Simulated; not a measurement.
ZrPbO3:

```
Pb Zr O
1.0
     4.20893    0.00000    0.00000
     0.00000    4.20893    0.00000
     0.00000    0.00000    4.20893
Pb Zr O
1 1 3
Cartesian
  2.1045 2.1045 2.1045
  0.0000 0.0000 0.0000
  0.0000 2.1045 0.0000
  0.0000 0.0000 2.1045
  2.1045 0.0000 0.0000
```

The cell is a database's computed one.

Base run:

```yaml
Program: an electronic-structure code
Functional: BLYP
Potentials_or_basis: built-in PAW
Cutoff: "420 eV (not typed: the program's choice for these potentials)"
k_mesh: 6 × 6 × 6
Occupations: fermi-dirac, width 0.05 eV
Spin: no spin polarisation
```

Its results: band gap on the k mesh 2.37 eV, indirect (least direct gap 2.54 eV); pressure 2.0 GPa.

Q: The run is repeated on the same cell with these changes: functional from BLYP to revPBE. What comes out?

A: Band gap on the k mesh 2.35 eV, indirect (least direct gap 2.49 eV); pressure 0.0 GPa.

Caveats: spin-orbit coupling is left out, which as a rule narrows the gap of such compounds by several tenths of an eV; the PAW data sets come from PBE, with cores solved anew for the run's functional, which leaves a small shift of forces and pressure.

Wall-clock times with 5 atoms in the input: BLYP band structure, 5.6 s; revPBE band structure, 8 s. They ran on one thread of Intel Xeon at 2.3 GHz. The times give a sense of scale, and aren't a controlled comparison. The hosts were shared, so the times are rough. The program was a development build.
